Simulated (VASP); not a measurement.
A run of VASP 6.6.1 is set up as follows.

File INCAR:

```
PREC = Accurate ; ENCUT = 450
EDIFF = 1E-7 ; ISMEAR = 0
SIGMA = 0.02 ; LREAL = F
LASPH = T ; NELM = 80
ALGO = Normal ; ISIF = 2
LWAVE = F ; LCHARG = F
GGA = PE ; NBANDS = 20
```

File KPOINTS:

```
regular mesh
0
Gamma
  4 4 4
```

POSCAR

```
HgS
1.0
    0.0000000000      2.7907650000      2.7907650000
    2.7907650000      0.0000000000      2.7907650000
    2.7907650000      2.7907650000      0.0000000000
Hg S
1 1
Direct
    0.0000000000      0.0000000000      0.0000000000
    0.5000000000      0.5000000000      0.5000000000
```

Potentials or basis: VASP PAW PBE potentials, release 64 (Hg_sv_GW, S_GW).

Command:

```bash
$ cat potpaw_PBE.64/Hg_sv_GW/POTCAR potpaw_PBE.64/S_GW/POTCAR > POTCAR
$ mpirun -np 1 vasp_std > vasp.out
```

Q: What does it give for the pressure?

A: -1.5 GPa.

Q: What does it give for the band gap on the k mesh?

A: None (metal or under the smearing width).

Caveat: the k mesh is coarse (spacing up to 0.49 Å⁻¹), so the values aren't converged. The run has no spin-orbit coupling, so splittings on Hg are missing.

Timing: the PBE single point behind this (2 atoms in its input) took 12 s of wall time on one MPI rank of AMD EPYC 7R13 (Zen 3). The host was shared with other jobs.
